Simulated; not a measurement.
# Two inputs for Rb₂MoO₄

Cell: a COD entry, ions relaxed with PBE at fixed cell.

Space group C2/m (No. 12); a = 12.8210, b = 6.2530, c = 7.8420 Å, β = 115.64°.

```csv
site,Wyckoff,site symmetry,x,y,z
Rb1,4i,m,0.5120,0.0000,0.2394
Rb3,4i,m,0.8439,0.0000,0.2541
Mo,4i,m,0.1749,0.0000,0.2235
O7,4i,m,0.3264,0.0000,0.3738
O9,4i,m,0.0911,0.0000,0.3550
O11,8j,1,0.6423,0.7322,0.0788
```

One atom of each set is listed; the run and its k-mesh use a cell of 14 atoms with edges of 7.13, 7.13, 7.84 Å.

Reference run. Computed with an electronic-structure code: DFT, PBE, plane waves and PAW, scalar-relativistic, 420 eV cutoff, Γ-centred 4×4×3 k-points, Fermi–Dirac smearing 0.02 eV.

(1) The input is changed as follows: `hamiltonian.xc`: pbe → r2scan; `hamiltonian.hubbard`: not typed → {sites: [{species: Mo, l: d, u_eff: 6.0}], double_counting: fll}; `basis.ecutrho_ratio`: not typed → 4. What happens to V_zz (10²¹ V/m²) and η?

Answers

(1) 

```
site  V_zz reference  η reference  V_zz changed  η changed
 Rb1           -3.27         0.44         -3.53       0.46
 Rb3            3.61         0.97         -3.82       0.99
  Mo           -2.57         0.60         -2.76       0.60
  O7            1.27         0.33          1.57       0.30
  O9            1.27         0.54          1.63       0.48
 O11            1.29         0.84          1.73       0.59
```

The largest change of V_zz along a kept axis is on O11, from 1.29 to 1.73. In per cent, |V_zz| changes by +8 on Rb, +8 on Mo, +24 to +34 on O (all sites that start above 0.5, bar those whose gradient vanishes or changes sign or whose main axis turns by over 40°). Where |V_zz| stays above 0.1 and the axes keep their order, η moves most on O11, from 0.84 to 0.59. On Rb3 the largest principal value lies along another axis in the second run, so the two V_zz can't be compared directly. The cutoff that the program takes moves with it, from 420 to 500 eV. At these positions, which the reference run relaxed to, the changed run has forces up to 0.4 eV/Å, so its atoms aren't at their own equilibrium.

On the reference run: Without spin–orbit coupling (the program notes it for Mo and Rb) the gradients can shift by some per cent, and by up to a factor of two, as the program warns.

Timing: of two timed runs behind this (inputs of 14 atoms), the shorter took 90 s of wall time and the longer 2 min, on one thread of Arm Neoverse V1. Launch command: `dft run input.yaml --threads 1 --pin off --max-ram 3072MiB --backend cpu --events-out ev --progress --plain --runs-dir out`. The hosts were shared, so the times are rough. The program was a development build.
